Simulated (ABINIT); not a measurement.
Runs of ABINIT 10.8.3 (patched build) on Mg5Se. Symmetry: Cm, No. 8, monoclinic system. Conventional cell: a = 10.841 Å, b = 3.441 Å, c = 7.921 Å, α = 90.00°, β = 107.57°, γ = 90.00°. Around Se (site symmetry m) lie 6 Mg at 2.69 to 2.80 Å. Mg (site symmetry m) has 2 Se at 2.80 Å as nearest neighbours. Mg (site symmetry m) is surrounded by 2 Se at 2.69 Å and 1 Mg at 3.05 Å. Around Mg (site symmetry m) lie 12 Mg at 3.05 to 3.44 Å. Mg (site symmetry m) has 11 Mg at 3.17 to 3.44 Å as nearest neighbours. Mg (site symmetry m) is surrounded by 2 Se at 2.76 Å. The cell comes from a database or a generator and needn't be the stable form of this composition.

```csv
level,potentials or basis,k mesh,cutoff (eV),fine-grid cutoff,mesh quality,gap on the mesh (eV),pressure (GPa),largest force (eV/Å)
PBE,JTH PAW PBE v2.0,8 × 8 × 4,517,1034.03 eV,not flagged,none,-0.3,(a)
r2SCAN,JTH PAW PBE v2.0,5 × 5 × 2,626,1224.51 eV,coarse,none,-0.7,0.12
PBEsol,JTH PAW PBE v2.0,8 × 8 × 4,517,1034.03 eV,not flagged,none,-1.3,(c)
LDA,JTH PAW LDA v2.0,8 × 8 × 4,517,1034.03 eV,not flagged,none,(b),0.17
```

Alike in all rows: task band structure; no spin polarisation; cell as given; smearing fermi-dirac 0.05 eV.

Task: Estimate the missing entries.

Result: (a) 0.06; (b) -2.6; (c) 0.11.

Caveats: some runs use coarse meshes; the PAW data sets were made with another functional, which shifts forces and pressure a little (some runs).

A k mesh can miss the band edges, and the runs leave out spin-orbit coupling on Se.

A gap of «none» marks a metal or a gap under the smearing width.

Wall-clock times with 6 atoms in the input: LDA band structure, 81 s; PBE band structure, 90 s; PBEsol band structure, 91 s; r2SCAN band structure, 2.7 min. They ran on 4 MPI ranks of AMD EPYC 9R45 (Zen 5). Launch command: `mpirun --bind-to none -np 4 abinit run.abi > log 2>&1`. This isn't a like-for-like benchmark. The hosts were shared with other jobs, which can slow a run.
